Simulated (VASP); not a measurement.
**NbInO4: single point with LDA**

NbInO4:

```
In Nb O
1.0
     4.83550    0.00000    0.00000
     0.00000    5.77090    0.00000
    -0.10144    0.00000    5.14300
In Nb O
2 2 8
Direct
  0.50000 0.31750 0.75000
  0.50000 0.68250 0.25000
  0.00000 0.82210 0.75000
  0.00000 0.17790 0.25000
  0.21700 0.10200 0.93800
  0.78300 0.10200 0.56200
  0.78300 0.89800 0.06200
  0.21700 0.89800 0.43800
  0.26000 0.38200 0.40100
  0.74000 0.38200 0.09900
  0.74000 0.61800 0.59900
  0.26000 0.61800 0.90100
```

```yaml
Program: VASP 6.6.1
Task: single point
Functional: LDA
Potentials_or_basis: VASP PAW LDA potentials, release 64 (In_d, Nb_sv, O)
Cutoff: 900 eV
k_mesh: 7 × 6 × 7
Occupations: gaussian, width 0.05 eV
Spin: no spin polarisation
Further_INCAR_settings: ADDGRID = False; ALGO = Normal; EDIFF = 1e-08
```

```yaml
Pressure: -3.9 GPa
Largest_force: 0.361 eV/Å
Band_gap_on_the_k_mesh: 3.21 eV, indirect (least direct gap 3.36 eV)
```

Forces in eV/Å, atoms in the order of the input:
```
In   0.000  0.152  0.000
In   0.000 -0.152  0.000
Nb   0.000  0.194  0.000
Nb   0.000 -0.194  0.000
O   -0.325 -0.092  0.127
O    0.325 -0.092 -0.127
O    0.325  0.092 -0.127
O   -0.325  0.092  0.127
O   -0.043 -0.062 -0.026
O    0.043 -0.062  0.026
O    0.043  0.062  0.026
O   -0.043  0.062 -0.026
```

Stress tensor (GPa, compression positive):
```
-3.73  0.00  0.44
 0.00 -3.49  0.00
 0.44  0.00 -4.41
```

Levels at points of the mesh, in eV from the valence-band top:
```
           k point  band 48  band 49  band 50  band 51  band 52  band 53
(0.00, 0.00, 0.00)    -0.54    -0.18    -0.14     3.48     3.93     4.08
(0.00, 0.50, 0.00)    -0.56    -0.37    -0.07     3.30     4.09     4.29
```

Wall time 31 min on 1 thread of Intel(R) Xeon(R) 6975P-C (Granite Rapids), with other jobs on the host, peak memory 1.4 GiB.

The gap isn't set beside the measured one, since this odd mesh misses points on the zone boundary.

Caveat: spin-orbit coupling is left out, which moves the levels of the heavy elements; an odd mesh through Γ misses points on the zone boundary, where band edges often lie.
